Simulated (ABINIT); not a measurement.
The system is WC.

```xyz
2
Lattice="0.0000 2.1927 2.1927 2.1927 0.0000 2.1927 2.1927 2.1927 0.0000" Properties=species:S:1:pos:R:3 pbc="T T T"
W     0.0000    0.0000    0.0000
C     2.1927    2.1927    2.1927
```

Measurements of this composition are mostly on another form, of space group No. 187.

Base run:

* Program: ABINIT 10.8.3 (patched build)
* Functional: LDA
* Potentials or basis: JTH PAW PBE v2.0
* Cutoff: 626 eV
* k mesh: 10 × 10 × 10
* Occupations: fermi-dirac, width 0.05 eV
* Spin: no spin polarisation

Its results: band gap on the k mesh none (metal or under the smearing width); pressure -15.2 GPa.

Problem. After a change of settings the same cell gave: band gap on the k mesh none (metal or under the smearing width); pressure -3.1 GPa. Which change was it?
A. functional from LDA to RPBE
B. functional from LDA to AM05
C. functional from LDA to r2SCAN
D. functional from LDA to revPBE

Solution. C.

Caveats: the PAW data sets were made with another functional, which shifts forces and pressure a little.

Cost: 11 timed runs behind this (inputs of 2 atoms) took 24 to 90 s of wall time each (median 30 s), on one thread of Arm Neoverse V1. Of these: LDA single point, 24 s; r2SCAN single point, 90 s. Each time covers all that its run computed. The hosts were shared with other jobs, which can slow a run.
